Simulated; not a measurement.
# AlCu: how the energy converges with the cutoff

AlCu, C2/m, a = 12.065 Å, b = 4.105 Å, c = 6.913 Å, β = 125.0°. The structure is a COD entry; whether it is the stable form wasn't checked. The program: PBE, PAW, cutoff varied, Γ-centred 10×10×10 mesh on 10 atoms, Gaussian smearing 0.10 eV; no spin polarisation. Single points at one geometry, the cutoff alone changed; ΔE is the energy at zero smearing over the run at 850 eV (runs within 0.3 meV/atom of it are left out). The runs up to 380 eV lie under the cutoff recommended for these PAW datasets.

| cutoff (eV) | ΔE (meV/atom) |
| --- | --- |
| 150 | ? |
| 200 | 7855.24 |
| 250 | 1339.90 |
| 300 | 159.88 |
| 350 | 12.40 |
| 380 | 3.69 |
| 420 | 1.82 |
| 460 | 1.01 |
| 520 | 0.32 |

Question: Assume ΔE falls exponentially with the cutoff, fit y = ln ΔE against x, the cutoff in eV, to the other rows, and predict the missing value.

Answer: y = 8.969, 7.200, 5.074, 2.518, 1.306, 0.599, 0.010, -1.139. Means x = 360.0, y = 3.0671; Σ(Δx)² = 81000, ΣΔxΔy = -2676; the slope is their ratio. y = 14.96 − 0.03304 x, a factor of ten per 70 eV. At 150 eV this gives ΔE = 22114.75 meV/atom. The run gave 44374.88, a ratio of 0.50. Between neighbouring rows the decay runs from a factor of ten per 45 eV to one per 156 eV, so one exponential is only a rough guide.

Run times: 12 of the runs behind this (PBE single point; inputs of 10 atoms) took 33 s to 5 min of wall time each (median 79 s), on 2 threads of AMD EPYC 7R13 (Zen 3) or Intel Xeon Platinum 8259CL (Skylake/Cascade Lake). Launch command: `dft run input.yaml --threads 2 --pin off --max-ram 5120MiB --backend cpu --events-out ev --progress --plain --runs-dir out`. The hosts were shared, and the program was a development build.
